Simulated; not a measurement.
# CuO (P4/mmm): further runs

One crystal, CuO, is run at these levels: LDA, r2SCAN; tasks: relaxation of cell and atoms.

All numbers are computed with an electronic-structure code; they aren't measurements. Logs are shortened: lines on timing, memory, paths and dates and some standing lists are left out, and cuts for length are marked.

## Step 1: The crystal as given

It takes space group P4/mmm (No. 123, tetragonal). The conventional cell has a = 4.161 Å, b = 4.161 Å, c = 3.888 Å, α = 90.00°, β = 90.00°, γ = 90.00°. Cu (site symmetry mmm) has 4 O at 1.94 to 2.08 Å as nearest neighbours. Cu (site symmetry 4/mmm) has 6 O at 1.94 to 2.08 Å as nearest neighbours. O (site symmetry 4/mmm) has 6 Cu at 1.94 to 2.08 Å as nearest neighbours. O (site symmetry mmm) has 4 Cu at 1.94 to 2.08 Å as nearest neighbours.

Measurements of this composition are mostly on another form, of space group No. 15.

## Step 2: Relaxation of cell and atoms, LDA

Input file input.yaml:

```yaml
crystal:
  lattice:
    - [4.160937, 0.0, 0.0]
    - [0.0, 4.160937, 0.0]
    - [0.0, 0.0, 3.887643]
  atoms:
    - { symbol: Cu, position: [0.5, 0.0, 0.5] }
    - { symbol: Cu, position: [0.0, 0.5, 0.5] }
    - { symbol: Cu, position: [0.0, 0.0, 0.0] }
    - { symbol: O, position: [0.0, 0.0, 0.5] }
    - { symbol: O, position: [0.5, 0.0, 0.0] }
    - { symbol: O, position: [0.0, 0.5, 0.0] }
hamiltonian:
  xc: lda
  pseudopotentials: { kind: paw }
kpoints:
  mp_grid: { grid: [7, 7, 7] }
scf:
  occupations: { method: fermi_dirac, width: 0.05 }
output:
  forces: true
  stress: true
  eigenvalues: true
  write_density: true
  write_potential: true
  elf: true
  volumetric_format: npy
relax:
  f_tol: 0.01
  max_steps: 40
  cell: { stress_tol: 0.05 }
```

Potentials or basis: built-in PAW.

On the command line:

```
> dft run input.yaml --threads 2 --pin off --max-ram 5632MiB --backend cpu --events-out ev --progress --plain --runs-dir out
```

Standard output:

```text
Warning: RAYON_NUM_THREADS=2 ignored (pool sized by the plan → 2); use --threads N
Engine: dft, x86_64-unknown-linux-gnu
Pseudopotentials: kind: paw
Pseudopotential: Cu, paw, valence charge 19, recommended cutoff 420 eV (normal), Cu.paw
Pseudopotential: O, paw, valence charge 6, recommended cutoff 420 eV (normal), O.paw
Functional definition: SPW92
  exchange = slater_x
  correlation = pw_c
Crystal: 6 atoms, lattice volume = 67.308 Å³
Basis set: ecut = 420 eV, 1309 PW (Γ)
Bands: 45, of which v1, the nominal top of the filled ones, is band 38 counted from 1 (37 counted from 0)
Symmetry: 16 space group operations
Space group: P4/mmm (ITA 123), of the structure as read, at distance tolerance 4.1e-5 Å
k-points: 40 of 343
Non-local potential: Cu, projectors of the file, l = 0: 3, l = 1: 2, l = 2: 3, l = 3: 1
Non-local potential: O, projectors of the file, l = 0: 2, l = 1: 2, l = 2: 1
PAW form: soft (Blöchl's): semilocal exchange-correlation on the pseudo side does not see the compensation charge
PAW frozen core: Cu, regenerated for the run's functional, and the local potential with it (the file was generated under x = pbe(κ = 0.804, μ = 0.2195149727645171), c = pbe(β = 0.06672455060314922))
PAW frozen core: O, regenerated for the run's functional, and the local potential with it (the file was generated under x = pbe(κ = 0.804, μ = 0.2195149727645171), c = pbe(β = 0.06672455060314922))
PAW one-centre angular grid: Cu, 590 points (default); XC on 64 Gauss nodes
PAW one-centre angular grid: O, 110 points (default); XC on 64 Gauss nodes
Initial density: superposition of atomic densities (neutral atoms: chi_scale 0, normalization atom), corrected by the library's trained network
Initial wavefunctions: pseudopotential atomic-orbital guess
Functional: x = slater, c = lda
SCF iter   1: F=—  HF=-21327.181882 eV  |F-HF|=—  |Δ(HF+E_count)|=         —  Δρ=2.17e-2  dr2=2.51e-1  ethr=1.77e-3  ⟨swp⟩=6.1  Hψ=6476  notcnv=0  defer=7
preconditioner: auto → LDOS  [metal: Δε(μ)=0.032 eV  Ē_g=10.823 eV  σ=0.050 eV  W_gap=0.16  n_scr=26 (ndim 8)  ℏωp=32.3 eV  f_vac=0.127  D(μ)=4.20/eV (n_scr^D=32)  β→1.0]
SCF iter   2: F=—  HF=-21327.262374 eV  |F-HF|=—  |Δ(HF+E_count)|=   8.05e-2  Δρ=3.57e-2  dr2=4.54e-1  ethr=3.35e-4  ⟨swp⟩=2.6  Hψ=3901  notcnv=0  defer=69  recentre
SCF iter   3: F=—  HF=-21327.117627 eV  |F-HF|=—  |Δ(HF+E_count)|=   1.45e-1  Δρ=5.93e-3  dr2=2.41e-2  ethr=3.35e-4  ⟨swp⟩=2.1  Hψ=3353  notcnv=0  defer=69
SCF iter   4: F=—  HF=-21327.113740 eV  |F-HF|=—  |Δ(HF+E_count)|=   3.89e-3  Δρ=4.02e-3  dr2=8.25e-3  ethr=3.21e-5  ⟨swp⟩=2.1  Hψ=2866  notcnv=0  defer=69
SCF iter   5: F=—  HF=-21327.112808 eV  |F-HF|=—  |Δ(HF+E_count)|=   9.32e-4  Δρ=1.72e-3  dr2=1.57e-3  ethr=1.10e-5  ⟨swp⟩=1.2  Hψ=1738  notcnv=0  defer=69
SCF iter   6: F=—  HF=-21327.112601 eV  |F-HF|=—  |Δ(HF+E_count)|=   2.07e-4  Δρ=5.47e-4  dr2=1.38e-4  ethr=2.09e-6  ⟨swp⟩=1.3  Hψ=1746  notcnv=0  defer=69
SCF iter   7: F=—  HF=-21327.112578 eV  |F-HF|=—  |Δ(HF+E_count)|=   2.26e-5  Δρ=1.01e-4  dr2=5.06e-6  ethr=1.84e-7  ⟨swp⟩=2.0  Hψ=2167  notcnv=0  defer=69
SCF iter   8: F=—  HF=-21327.112580 eV  |F-HF|=—  |Δ(HF+E_count)|=   1.97e-6  Δρ=1.52e-5  dr2=1.24e-7  ethr=6.74e-9  ⟨swp⟩=2.0  Hψ=2242  notcnv=0  defer=69
SCF iter   9: F=-21327.112580 eV  HF=-21327.112580 eV  |F-HF|=4.99e-8  |Δ(HF+E_count)|=   7.06e-9  Δρ=9.19e-6  dr2=4.59e-8  ethr=1.33e-10  ⟨swp⟩=12.7  Hψ=12128  notcnv=0
SCF 1 converged in 9 iterations: F = -21327.112580 eV  dr2 = 4.59e-8
relax step   1: F+E_penalty+E_count = -21327.11258023 eV  Δ(F+E_penalty+E_count) = +0.000e0 eV  max|allowed force component| = 5.663e-28 eV/Å  Δτ_max = 0.0000 Å  P = -11.490 GPa  Ω = 67.308 Å³  (9 SCF iters, dr2 threshold 1.00e-7 eV, accepted)
Crystal: 6 atoms, lattice volume = 64.887 Å³
Basis set: ecut = 420 eV, 1277 PW (Γ)
Initial density: handed on by an earlier stage of this run
Initial wavefunctions: those handed on with the density
iter 1 solved again at ethr=8.13e-5 eV; its pass at ethr=3.10e-3 eV (dr2=6.10e-2 eV) is discarded
SCF iter   1: F=—  HF=-21327.266935 eV  |F-HF|=—  |Δ(HF+E_count)|=         —  Δρ=1.11e-2  dr2=6.13e-2  ethr=8.13e-5  ⟨swp⟩=2.0  Hψ=7459  notcnv=0
preconditioner: auto → LDOS  [metal: Δε(μ)=0.025 eV  Ē_g=11.163 eV  σ=0.050 eV  W_gap=0.12  n_scr=26 (ndim 8)  ℏωp=32.9 eV  f_vac=0.114  D(μ)=3.42/eV (n_scr^D=30)  β→1.0]
SCF iter   2: F=—  HF=-21327.259779 eV  |F-HF|=—  |Δ(HF+E_count)|=   7.16e-3  Δρ=3.82e-3  dr2=7.88e-3  ethr=8.13e-5  ⟨swp⟩=2.0  Hψ=1969  notcnv=0
SCF iter   3: F=—  HF=-21327.259773 eV  |F-HF|=—  |Δ(HF+E_count)|=   5.89e-6  Δρ=3.70e-3  dr2=5.08e-3  ethr=1.05e-5  ⟨swp⟩=2.0  Hψ=2771  notcnv=0
SCF iter   4: F=—  HF=-21327.258609 eV  |F-HF|=—  |Δ(HF+E_count)|=   1.16e-3  Δρ=9.61e-4  dr2=3.64e-4  ethr=6.77e-6  ⟨swp⟩=2.0  Hψ=2775  notcnv=0
[... 75 lines left out ...]
SCF iter   3: F=—  HF=-21327.301111 eV  |F-HF|=—  |Δ(HF+E_count)|=   2.57e-8  Δρ=1.07e-5  dr2=4.33e-8  ethr=2.31e-10  ⟨swp⟩=2.0  Hψ=2744  notcnv=0
SCF iter   4: F=—  HF=-21327.301111 eV  |F-HF|=—  |Δ(HF+E_count)|=   6.99e-9  Δρ=4.86e-6  dr2=1.09e-8  ethr=5.78e-11  ⟨swp⟩=2.0  Hψ=2560  notcnv=0
SCF iter   5: F=—  HF=-21327.301111 eV  |F-HF|=—  |Δ(HF+E_count)|=   1.33e-9  Δρ=3.23e-6  dr2=5.27e-9  ethr=1.45e-11  ⟨swp⟩=2.2  Hψ=2428  notcnv=0
SCF iter   6: F=—  HF=-21327.301111 eV  |F-HF|=—  |Δ(HF+E_count)|=  7.35e-10  Δρ=5.53e-7  dr2=1.62e-10  ethr=7.03e-12  ⟨swp⟩=1.1  Hψ=1805  notcnv=0
SCF iter   7: F=-21327.301111 eV  HF=-21327.301111 eV  |F-HF|=3.64e-12  |Δ(HF+E_count)|=  7.28e-12  Δρ=9.06e-8  dr2=3.31e-12  ethr=1.00e-12  ⟨swp⟩=5.8  Hψ=7802  notcnv=0
SCF 8 converged in 7 iterations: F = -21327.301111 eV  dr2 = 3.31e-12
relax step   8: F+E_penalty+E_count = -21327.30111142 eV  Δ(F+E_penalty+E_count) = +1.295e-3 eV  max|allowed force component| = 1.076e-29 eV/Å  Δτ_max = 0.0000 Å  P = -0.012 GPa  Ω = 62.222 Å³  stress off target by 1.47e-2 GPa  SCF on the basis re-selected at this cell (its energy is not comparable with the rows above)  (7 SCF iters)
basis re-selected at this cell: Δ(F+E_penalty+E_count) = +1.295e-3 eV, ΔP = -0.016 GPa vs the last step (what re-selecting the basis moved, of the pressure what is left beyond the Pulay correction that the steps carried, after the strain that the cell walked since its last selection, with what the two solves' SCF thresholds leave and, on support functions, any second-order correction that the steps lacked; it is no measure of the basis error at this ecutwfc). This SCF's stress stands 1.47e-2 GPa from its target on what of the cell is left free (relax.cell.stress_tol is 5.00e-2 GPa) and its largest allowed force component is 1.08e-29 eV/Å (relax.f_tol is 1.00e-2 eV/Å): within both
SCF converged after 7 iterations
Free energy (F): -21327.301111 eV
Harris-Foulkes:  -21327.301111 eV  (|F-HF|=3.64e-12)
Internal energy: -21327.273395 eV  (E = F + TS)
E sigma→0 (E₀):  -21327.287253 eV
Entropy (-TS):   -0.027717 eV (-4.619 meV/atom)
Fermi energy:    11.010647 eV
--- Per-component energies (eV) ---
  E_band       = -1352.045923
  E_kinetic    = 1415.366543
  E_local      = -15657.181858  (includes V_loc(G=0)·N_el)
  E_nonlocal   = 1338.590507
  E_hartree    = 6816.473533
  E_xc         = -481.302849
  E_vxc        = -621.786390  (∫ρ·V_xc dr)
  E_paw        = -5218.058213  (= ΣΔE_a)
  E_vpaw       = -1459.989734  (= ΣTr[D̂ρ^β])
  E_aug_tail   = 0.008026  (compensation charges beyond the density's cutoff)
  E_ewald      = -9542.808829
  E_core_change = 1.639745  (= ΣΔE_core)
  E_smearing   = -0.027717  (= −TS)
  E_closure    = -0.000000  (closes the sum)
  Σ components = -21327.301111   (vs F -21327.301111, Δ=0.00e0)
--- Forces (eV/Å), atoms counted from 1 ---
  atom   1  Cu    -0.00000000    -0.00000000     0.00000000
  atom   2  Cu     0.00000000     0.00000000     0.00000000
  atom   3  Cu     0.00000000     0.00000000     0.00000000
  atom   4  O     -0.00000000     0.00000000     0.00000000
  atom   5  O      0.00000000     0.00000000    -0.00000000
  atom   6  O      0.00000000    -0.00000000     0.00000000
  max |Σ_I F_I| component: 1.12e-29 eV/Å
--- Stress (GPa, compression-positive) ---
       -0.014719       0.000000      -0.000000
        0.000000      -0.014719      -0.000000
       -0.000000      -0.000000      -0.006204
  P = ⅓ Tr σ = -0.0119 GPa (-0.119 kbar)
--- Band table (eV; the first three rows and the last of 40) ---
  k-point 0: bands = ["-101.0055", "-100.4939", "-100.4921", "-58.8995", "-58.7877", "-58.7877", "-58.4464", "-58.4446", "-58.3822", "-58.3822", "-58.1413", "-58.1413", "-9.2342", "-6.9524", "-6.4275", "4.4393", "4.5903", "4.5903", "7.2969", "7.2969", "7.4436", "7.6462", "7.7407", "7.8279", "7.8279", "7.8387", "8.3632", "8.4077", "8.5109", "8.7686", "8.7686", "9.0090", "9.1182", "9.1182", "9.3400", "9.3400", "9.3415", "9.4309", "9.5929", "12.4457", "17.3799", "19.0272", "19.9917", "19.9917", "22.1328"]
  k-point 1: bands = ["-101.0054", "-100.4939", "-100.4921", "-58.8994", "-58.7877", "-58.7877", "-58.4465", "-58.4446", "-58.3823", "-58.3823", "-58.1413", "-58.1413", "-9.1509", "-6.9647", "-6.3761", "4.1538", "4.6148", "4.6148", "6.6984", "6.7241", "6.7723", "6.7723", "7.6824", "7.7799", "8.2632", "8.2632", "8.4757", "8.4947", "8.4947", "8.5330", "8.9940", "9.0474", "9.1767", "9.1767", "9.3418", "9.7588", "9.7817", "9.7817", "9.9359", "13.1188", "17.7202", "19.4695", "19.7427", "19.7427", "21.3050"]
  k-point 2: bands = ["-101.0054", "-100.4939", "-100.4921", "-58.8994", "-58.7875", "-58.7875", "-58.4467", "-58.4446", "-58.3824", "-58.3824", "-58.1413", "-58.1413", "-8.9446", "-7.0120", "-6.2565", "3.6907", "4.6938", "4.6938", "5.3782", "5.6679", "6.1458", "6.1458", "7.7790", "7.8228", "8.0185", "8.0185", "8.3813", "8.6235", "8.8367", "8.8367", "8.9439", "9.3423", "9.4345", "9.4345", "9.5485", "10.0234", "10.3497", "10.3497", "10.6150", "14.5838", "18.3971", "19.2020", "19.2020", "20.5106", "20.6393"]
  k-point 39: bands = ["-101.0054", "-100.4931", "-100.4930", "-58.8999", "-58.7879", "-58.7879", "-58.4454", "-58.4453", "-58.3902", "-58.3739", "-58.1489", "-58.1342", "-8.4416", "-6.4783", "-6.4293", "2.3739", "2.9694", "2.9753", "5.0736", "5.1761", "5.1778", "5.3587", "5.6832", "8.1775", "8.4258", "8.4838", "8.7411", "8.8102", "8.8143", "8.9769", "9.4733", "9.6921", "9.8716", "10.4747", "11.0947", "12.1076", "12.2112", "12.2367", "12.2712", "12.9073", "18.1095", "19.3755", "19.3805", "20.4225", "20.4643"]
--- Relaxed structure (6 steps of the walk, 6 accepted, 2 SCFs on fresh bases) ---
  F+E_penalty+E_count = -21327.30111142 eV   max|allowed force component| = 1.076e-29 eV/Å   (the final SCF, on the basis selected at the relaxed cell)
  cell:  # Å, volume = 62.2217 Å³
    - [4.042685057733085, -6.187162038833006e-34, -3.2507609306435616e-33]
    - [1.693004537989131e-34, 4.042685057733085, -6.402635343667986e-34]
    - [-2.853183402119343e-33, -5.982104625800258e-34, 3.807167562965873]
  atoms:
    - { symbol: Cu, position: [0.5, 1.7899651465066673e-35, 0.5] }
    - { symbol: Cu, position: [-6.293128725312901e-34, 0.5, 0.5] }
    - { symbol: Cu, position: [7.735497104732792e-34, -1.9888501627851855e-36, -1.8061379578607904e-36] }
    - { symbol: O, position: [-2.4401835463172346e-34, -1.2837123777977112e-35, 0.5] }
    - { symbol: O, position: [0.5, 1.7538042344560273e-35, 5.934453290114e-36] }
    - { symbol: O, position: [3.704911445288359e-34, 0.5, -3.354256207455749e-36] }
```

Wall time 33 s (2 threads of Intel Xeon Platinum 8259CL at 2.50GHz (Skylake/Cascade Lake), shared host); peak memory 0.47 GiB.

What came out:

```
Free energy                            : -21327.3011 eV
Relaxed volume                         : 10.37 Å³/atom
Relaxed cell                           : a = 4.043 Å, b = 4.043 Å, c = 3.807 Å, α = 90.00°, β = 90.00°, γ = 90.00°
Space group after relaxing (to 0.05 Å) : P4/mmm (No. 123)
Energy gained by relaxing              : 31.4 meV/atom
Ionic steps                            : 8
Pressure after relaxing                : 0.0 GPa
Band gap on the k mesh                 : none (metal or under the smearing width)
```

Step by step:
```tsv
step	energy change (eV)	largest force (eV/Å)	volume (Å³)
1	0.0000	0.0000	67.31
2	-0.1459	0.0000	64.89
3	-0.2082	0.0000	62.15
4	-0.2074	0.0000	62.45
5	-0.2074	0.0000	62.45
6	-0.1882	0.0000	62.45
7	-0.1898	0.0000	62.22
8	-0.1885	0.0000	62.22
```

Final structure:
```yaml
crystal:
  lattice:
    - [4.04269, 0.00000, 0.00000]
    - [0.00000, 4.04269, 0.00000]
    - [0.00000, 0.00000, 3.80717]
  atoms:
    - { symbol: Cu, position: [0.50000, 0.00000, 0.50000] }
    - { symbol: Cu, position: [0.00000, 0.50000, 0.50000] }
    - { symbol: Cu, position: [0.00000, 0.00000, 0.00000] }
    - { symbol: O, position: [0.00000, 0.00000, 0.50000] }
    - { symbol: O, position: [0.50000, 0.00000, 0.00000] }
    - { symbol: O, position: [0.00000, 0.50000, 0.00000] }
```

Caveat: the plane-wave basis is chosen anew once the cell has moved, so the energies of steps on either side of that aren't comparable; the pressure holds a Pulay correction of +0.9 GPa for the finite cutoff; an odd number of electrons without spin polarisation forces a metal; a magnetic or distorted state may lie lower; the run has no spin polarisation; semilocal functionals often make such compounds metallic where correlation or magnetic order opens a gap, which also shifts bond lengths; the PAW data sets come from PBE, with cores solved anew for the run's functional, which leaves a small shift of forces and pressure. With open d or f shells a metallic result of LDA can be an artefact of self-interaction; +U or a hybrid may open a gap.

(Part 1 of 2 ends here.)
